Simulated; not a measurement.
## Structures of SiO2: which is lowest?

Plane-wave DFT with scalar-relativistic PAW potentials, cutoff 420 eV, Γ-centred meshes chosen by cell and gap, Gaussian smearing with energies taken to zero width. Every cell was relaxed (cell and atoms) in a run of its own, within the symmetry of its start. Functional: PBE.

Relaxed structures (starts from databases or built by putting these elements on another compound's sites):
A. Cc, 12 atoms in the computed cell, a = 5.102 Å, b = 8.791 Å, c = 8.422 Å, β = 91.3°; sites (symmetry × multiplicity) Si 1 × 4 + 1 × 4, O 1 × 4 + 1 × 4 + 1 × 4 + 1 × 4; start: database
B. P6_322, 12 atoms in the computed cell, a = 5.099 Å, c = 8.629 Å; sites (symmetry × multiplicity) Si 3.. × 4, O .2. × 6 + 3.2 × 2; start: database
C. P4_2/mnm, 6 atoms in the computed cell, a = 4.236 Å, c = 2.690 Å; sites (symmetry × multiplicity) Si m.mm × 2, O m.2m × 4; start: database
D. Fddd, 12 atoms in the computed cell, a = 4.759 Å, b = 9.522 Å, c = 14.855 Å; sites (symmetry × multiplicity) Si ..2 × 16, O -1 × 16 + .2. × 16; start: database
E. P3_221, 9 atoms in the computed cell, a = 5.020 Å, c = 5.509 Å; sites (symmetry × multiplicity) Si .2. × 3, O 1 × 6; start: database
F. I-42d, 6 atoms in the computed cell, a = 5.026 Å, c = 7.372 Å; sites (symmetry × multiplicity) Si -4.. × 4, O .2. × 8; start: database
G. P6_3/mmc, 12 atoms in the computed cell, a = 5.276 Å, c = 8.612 Å; sites (symmetry × multiplicity) Si 3m. × 4, O -6m2 × 2 + .2/m. × 6; start: database

**Question.** Rank them by energy. Could pressure change the order?

**Answer.**
| structure | group | E − E(lowest) (meV/atom) | V (Å³/atom) | gap on mesh (eV) |
| --- | --- | --- | --- | --- |
| F | I-42d | 0.0 | 15.52 | 5.74 |
| A | Cc | 3.4 | 15.73 | 5.55 |
| B | P6_322 | 5.7 | 16.19 | 5.46 |
| E | P3_221 | 10.2 | 13.36 | 5.68 |
| G | P6_3/mmc | 15.2 | 17.30 | 5.37 |
| D | Fddd | 18.3 | 14.02 | 5.60 |
| C | P4_2/mnm | 198 | 8.05 | 5.04 |

F is lowest, 3 meV/atom under A. E is denser by 2.16 Å³/atom, so pressure favours it: ΔE/ΔV, with ΔE in eV and 1 eV/Å³ = 160.2 GPa, gives about 0.8 GPa for equal enthalpy if both cells were rigid, a rough figure since the two compress differently. Other structures may lie lower than all of these, and vibrations aren't counted.

Run times: 7 timed runs behind this (PBE cell relaxation; inputs of 6 to 12 atoms) took 15 to 99 s of wall time each (median 57 s), on 1 to 4 threads of various AMD EPYC, Arm Neoverse and Intel Xeon processors (where recorded). Launch command of the longest: `dft run input.yaml --threads 2 --pin off --max-ram 5120MiB --backend cpu --events-out ev --progress --plain --runs-dir out`. Some hosts were shared, and the program was a development build.
